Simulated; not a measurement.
# Mg2Ge (Fm-3m): convergence with n extra bands

Aim: find how far n extra bands must go before the results for Mg2Ge settle, at PBE. This setting moves, with any that are tied to it; all else stays.

Everything below comes from runs of the program. Logs are shortened: lines on timing, memory, paths and dates and some standing lists are left out, and cuts for length are marked.

## 1. The structure

The structure is cubic, space group Fm-3m (No. 225). Conventional cell: a = 6.378 Å, b = 6.378 Å, c = 6.378 Å, α = 90.00°, β = 90.00°, γ = 90.00°. Ge (site symmetry m-3m) is surrounded by 8 Mg at 2.76 Å. Around Mg (site symmetry -43m) lie 4 Ge at 2.76 Å.

## 2. With n extra bands 1

Contents of input.yaml:

```yaml
crystal:
  lattice:
    - [0.0, 3.189, 3.189]
    - [3.189, 0.0, 3.189]
    - [3.189, 3.189, 0.0]
  atoms:
    - { symbol: Ge, position: [0.0, 0.0, 0.0] }
    - { symbol: Mg, position: [0.75, 0.75, 0.75] }
    - { symbol: Mg, position: [0.25, 0.25, 0.25] }
hamiltonian:
  xc: pbe
  pseudopotentials: { kind: paw }
kpoints:
  mp_grid: { grid: [6, 6, 6] }
scf:
  occupations: { method: gaussian, width: 0.1 }
  n_extra_bands: 1
output:
  forces: true
  stress: true
  eigenvalues: true
```

Potentials or basis: built-in PAW.

Run with:

```console
$ dft run input.yaml --threads 2 --pin off --max-ram 5632MiB --backend cpu --events-out ev --progress --plain --runs-dir out
```

What it wrote:

```text
Warning: RAYON_NUM_THREADS=2 ignored (pool sized by the plan → 2); use --threads N
scf.n_extra_bands = 1 over 17 filled bands (N_el = 34.0): the run solves 18 bands
Engine: dft, aarch64-unknown-linux-gnu
Pseudopotentials: kind: paw
Pseudopotential: Ge, paw, valence charge 14, recommended cutoff 420 eV (normal), Ge.paw
Pseudopotential: Mg, paw, valence charge 10, recommended cutoff 420 eV (normal), Mg.paw
Functional definition: PBE
  parameter kappa = 0.804
  parameter beta = 0.06672455060314922
  exchange = pbe_x(kappa = kappa, mu = beta*pi^2/3)
  correlation = pbe_c(beta = beta)
Crystal: 3 atoms, lattice volume = 64.862 Å³
Basis set: ecut = 420 eV, 1243 PW (Γ), exchange–correlation on 64×64×64 points (8 copies of the dense FFT grid, shifted against one another)
Bands: 18, of which v1, the nominal top of the filled ones, is band 17 counted from 1 (16 counted from 0)
Symmetry: 48 space group operations
Space group: Fm-3m (ITA 225), of the structure as read, at distance tolerance 4.0e-5 Å
k-points: 16 of 216
Non-local potential: Ge, projectors of the file, l = 0: 2, l = 1: 2, l = 2: 3, l = 3: 1
Non-local potential: Mg, projectors of the file, l = 0: 3, l = 1: 2, l = 2: 1
PAW form: soft (Blöchl's): semilocal exchange-correlation on the pseudo side does not see the compensation charge
PAW one-centre angular grid: Ge, 590 points (default); XC on 64 Gauss nodes
PAW one-centre angular grid: Mg, 110 points (default); XC on 64 Gauss nodes
Initial density: superposition of atomic densities (neutral atoms: chi_scale 0, normalization atom), corrected by the library's trained network
Initial wavefunctions: pseudopotential atomic-orbital guess
Functional: x = pbe(κ = 0.804, μ = 0.2195149727645171), c = pbe(β = 0.06672455060314922)
SCF iter   1: F=—  HF=-8143.395468 eV  |F-HF|=—  |Δ(HF+E_count)|=         —  Δρ=4.34e-3  dr2=3.24e-2  ethr=1.77e-3  ⟨swp⟩=5.2  Hψ=1173  notcnv=0
preconditioner: auto → Kerker (q_TF=auto, 2.450 Å⁻¹)  [metal: Δε(μ)=0.069 eV  Ē_g=5.568 eV  σ=0.100 eV  W_gap=0.37  n_scr=14 (ndim 8)  ℏωp=13.0 eV  f_vac=0.038  D(μ)=0.28/eV (n_scr^D=0)]
SCF iter   2: F=—  HF=-8143.389707 eV  |F-HF|=—  |Δ(HF+E_count)|=   5.76e-3  Δρ=2.91e-3  dr2=1.48e-2  ethr=9.52e-5  ⟨swp⟩=1.2  Hψ=425  notcnv=0
preconditioner: auto → none  [insulator: Δε(μ)=0.098 eV  Ē_g=5.585 eV  σ=0.100 eV  W_gap=0.51  n_scr=14 (ndim 8)  ℏωp=13.0 eV  f_vac=0.038  D(μ)=0.25/eV (n_scr^D=0)  ε∞_Penn≈6.5]
SCF iter   3: F=—  HF=-8143.386767 eV  |F-HF|=—  |Δ(HF+E_count)|=   2.94e-3  Δρ=7.37e-4  dr2=5.79e-4  ethr=4.35e-5  ⟨swp⟩=2.0  Hψ=352  notcnv=0
SCF iter   4: F=—  HF=-8143.386684 eV  |F-HF|=—  |Δ(HF+E_count)|=   8.26e-5  Δρ=2.17e-4  dr2=3.31e-5  ethr=1.70e-6  ⟨swp⟩=2.0  Hψ=433  notcnv=0
SCF iter   5: F=—  HF=-8143.386696 eV  |F-HF|=—  |Δ(HF+E_count)|=   1.14e-5  Δρ=5.69e-5  dr2=1.36e-6  ethr=9.74e-8  ⟨swp⟩=2.3  Hψ=463  notcnv=0
SCF iter   6: F=—  HF=-8143.386694 eV  |F-HF|=—  |Δ(HF+E_count)|=   1.04e-6  Δρ=1.08e-5  dr2=4.85e-8  ethr=2.94e-10  ⟨swp⟩=3.6  Hψ=1370  notcnv=0
SCF iter   7: F=-8143.386694 eV  HF=-8143.386694 eV  |F-HF|=2.34e-9  |Δ(HF+E_count)|=   1.69e-8  Δρ=1.22e-6  dr2=1.13e-9  ethr=1.43e-10  ⟨swp⟩=4.3  Hψ=1092  notcnv=0
SCF 1 converged in 7 iterations: F = -8143.386694 eV  dr2 = 1.13e-9
SCF converged after 7 iterations
Free energy (F): -8143.386694 eV
Harris-Foulkes:  -8143.386694 eV  (|F-HF|=2.34e-9)
Internal energy: -8143.385737 eV  (E = F + TS)
E sigma→0 (E₀):  -8143.386216 eV
Entropy (-TS):   -0.000958 eV (-0.319 meV/atom)
Fermi energy:    7.003221 eV
--- Per-component energies (eV) ---
  E_band       = -851.070414
  E_kinetic    = 263.487206
  E_local      = -5735.466360  (includes V_loc(G=0)·N_el)
  E_nonlocal   = 609.317735
  E_hartree    = 2260.645316
  E_xc         = -133.897367
  E_vxc        = -139.953516  (∫ρ·V_xc dr)
  E_paw        = -2604.942040  (= ΣΔE_a)
  E_vpaw       = -369.746226  (= ΣTr[D̂ρ^β])
  E_aug_tail   = 0.000324  (compensation charges beyond the density's cutoff)
  E_ewald      = -2802.530551
  E_smearing   = -0.000958  (= −TS)
  E_closure    = -0.000000  (closes the sum)
  Σ components = -8143.386694   (vs F -8143.386694, Δ=0.00e0)
--- Forces (eV/Å), atoms counted from 1 ---
  atom   1  Ge    -0.00000000     0.00000000     0.00000000
  atom   2  Mg    -0.00000000    -0.00000000    -0.00000000
  atom   3  Mg    -0.00000000    -0.00000000    -0.00000000
  max |Σ_I F_I| component: 1.67e-16 eV/Å
--- Stress (GPa, compression-positive) ---
        0.985784      -0.000000      -0.000000
       -0.000000       0.985784      -0.000000
        0.000000      -0.000000       0.985784
  P = ⅓ Tr σ = 0.9858 GPa (9.858 kbar)
--- Band table (eV; the first three rows and the last of 16) ---
  k-point 0: bands = ["-69.1624", "-69.1595", "-35.9217", "-35.9217", "-35.9217", "-35.9078", "-35.9078", "-35.9078", "-16.7157", "-16.7157", "-16.7157", "-16.6983", "-16.6983", "-2.8228", "6.9330", "6.9330", "6.9330", "7.9926"]
  k-point 1: bands = ["-69.1622", "-69.1597", "-35.9209", "-35.9208", "-35.9208", "-35.9089", "-35.9088", "-35.9088", "-16.7157", "-16.7155", "-16.7155", "-16.6982", "-16.6982", "-2.5937", "5.0180", "6.6811", "6.6811", "8.5637"]
  k-point 2: bands = ["-69.1617", "-69.1602", "-35.9185", "-35.9183", "-35.9183", "-35.9116", "-35.9114", "-35.9114", "-16.7158", "-16.7149", "-16.7149", "-16.6981", "-16.6981", "-2.0046", "3.0004", "6.3319", "6.3319", "8.1372"]
  k-point 15: bands = ["-69.1612", "-69.1607", "-35.9248", "-35.9239", "-35.9192", "-35.9107", "-35.9061", "-35.9054", "-16.7163", "-16.7145", "-16.7136", "-16.6987", "-16.6975", "-1.0935", "2.7848", "3.8741", "4.3605", "8.6593"]
```

Run time: 0.75 s. Hardware: 2 threads of Arm Neoverse V2, shared host; peak memory 0.3 GiB.

What came out:

```
Free energy            : -8143.3867 eV
Pressure               : 1.0 GPa
Band gap on the k mesh : 0.14 eV, indirect (least direct gap 1.06 eV)
```

## 3. With n extra bands 2

input.yaml: that of step 2 with these lines changed.

```diff
@@ -16,3 +16,3 @@
   occupations: { method: gaussian, width: 0.1 }
-  n_extra_bands: 1
+  n_extra_bands: 2
 output:
```

Potentials or basis: built-in PAW.

Run with:

```console
$ dft run input.yaml --threads 2 --pin off --max-ram 5632MiB --backend cpu --events-out ev --progress --plain --runs-dir out
```

It took 0.66 s on 2 threads of Arm Neoverse V2, shared host; peak memory 0.3 GiB.

What came out:

```yaml
Free_energy: -8143.3867 eV
Pressure: 1.0 GPa
Band_gap_on_the_k_mesh: 0.14 eV, indirect (least direct gap 1.06 eV)
```

## 4. With n extra bands 4

input.yaml: that of step 3 with these lines changed.

```diff
@@ -16,3 +16,3 @@
   occupations: { method: gaussian, width: 0.1 }
-  n_extra_bands: 2
+  n_extra_bands: 4
 output:
```

Run with:

```console
$ dft run input.yaml --threads 2 --pin off --max-ram 5632MiB --backend cpu --events-out ev --progress --plain --runs-dir out
```

Run time: 0.7 s. Hardware: 2 threads of Arm Neoverse V2, shared host; peak memory 0.3 GiB.

What came out:

```yaml
Free_energy: -8143.3867 eV
Pressure: 1.0 GPa
Band_gap_on_the_k_mesh: 0.14 eV, indirect (least direct gap 1.06 eV)
```

## 5. With n extra bands 8

input.yaml: that of step 4 with these lines changed.

```diff
@@ -16,3 +16,3 @@
   occupations: { method: gaussian, width: 0.1 }
-  n_extra_bands: 4
+  n_extra_bands: 8
 output:
```

Run with:

```console
$ dft run input.yaml --threads 2 --pin off --max-ram 5632MiB --backend cpu --events-out ev --progress --plain --runs-dir out
```

Run time: 0.74 s. Hardware: 2 threads of Arm Neoverse V2, shared host; peak memory 0.3 GiB.

Results (log left out):

| Quantity | Value |
| --- | --- |
| Free energy | -8143.3867 eV |
| Pressure | 1.0 GPa |
| Band gap on the k mesh | 0.14 eV, indirect (least direct gap 1.06 eV) |

## 6. With n extra bands 16

input.yaml: that of step 5 with these lines changed.

```diff
@@ -16,3 +16,3 @@
   occupations: { method: gaussian, width: 0.1 }
-  n_extra_bands: 8
+  n_extra_bands: 16
 output:
```

Potentials or basis: built-in PAW.

Run with:

```console
$ dft run input.yaml --threads 2 --pin off --max-ram 5632MiB --backend cpu --events-out ev --progress --plain --runs-dir out
```

It took 0.76 s on 2 threads of Arm Neoverse V2, shared host; peak memory 0.31 GiB.

Results (log left out):

```
Free energy            : -8143.3867 eV
Pressure               : 1.0 GPa
Band gap on the k mesh : 0.14 eV, indirect (least direct gap 1.06 eV)
```

## 7. With n extra bands 32

input.yaml: that of step 6 with these lines changed.

```diff
@@ -16,3 +16,3 @@
   occupations: { method: gaussian, width: 0.1 }
-  n_extra_bands: 16
+  n_extra_bands: 32
 output:
```

Run with:

```console
$ dft run input.yaml --threads 2 --pin off --max-ram 5632MiB --backend cpu --events-out ev --progress --plain --runs-dir out
```

Run time: 0.95 s. Hardware: 2 threads of Arm Neoverse V2, shared host; peak memory 0.32 GiB.

Results (log left out):

| Property | Result |
| --- | --- |
| Free energy | -8143.3867 eV |
| Pressure | 1.0 GPa |
| Band gap on the k mesh | 0.14 eV, indirect (least direct gap 1.06 eV) |

## 8. The series at a glance

```csv
n extra bands,"energy less the tightest run, at zero smearing (meV/atom)",SCF cycles,CPU time (s),peak memory (GiB)
1,0.00,7,1.4,0.3
2,0.00,7,1.2,0.3
4,0.00,7,1.3,0.3
8,0.00,7,1.4,0.3
16,0.00,6,1.4,0.31
32,0.00,7,1.8,0.32
```

Against the tightest run, the energy stays within 1 meV/atom from 1 on. The tightest run that finished is the yardstick and may itself not be fully converged.
